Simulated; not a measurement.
The system is Ti2CN.

```
Ti N C
1.0
     1.51362    0.87389    4.95553
    -1.51362    0.87389    4.95553
     0.00000   -1.74778    4.95553
Ti N C
2 1 1
Cartesian
  0.0000 0.0000 3.7280
  0.0000 0.0000 11.1385
  0.0000 0.0000 7.4333
  0.0000 0.0000 0.0000
```

The cell comes from a database or a generator and needn't be the stable form of this composition.

Base run:

| Property | Result |
| --- | --- |
| Program | unnamed code |
| Functional | PBEsol |
| Potentials or basis | built-in PAW |
| Cutoff | 420 eV |
| Density cutoff | 1680 eV |
| k mesh | 10 × 10 × 10 |
| Occupations | fermi-dirac, width 0.05 eV |
| Spin | no spin polarisation |
| Hubbard terms | Ti d U = 4 eV |

Its results: band gap on the k mesh none (metal or under the smearing width); pressure -1.0 GPa; largest force 0.013 eV/Å.

**Question.** The run is repeated on the same cell with these changes: hubbard terms from Ti d U = 4 eV to none; hubbard projectors from ortho-atomic (the default) to none. What comes out?

**Answer.** Band gap on the k mesh none (metal or under the smearing width); pressure -6.7 GPa; largest force 0.102 eV/Å.

Caveats: the PAW data sets come from PBE, with cores solved anew for the run's functional, which leaves a small shift of forces and pressure; the density of states is complete only up to the lowest level of the last band computed; U without spin polarisation on a metal has little footing (some runs).

Not every run made on this cell is shown here.

Cost: of two timed runs behind this (inputs of 4 atoms), the shorter took 8 s of wall time and the longer 11 s, on 2 threads of Arm Neoverse V2. Launch command: `dft run input.yaml --threads 2 --pin off --max-ram 5632MiB --backend cpu --events-out ev --progress --plain --runs-dir out`. The hosts were shared, and the program was a development build.
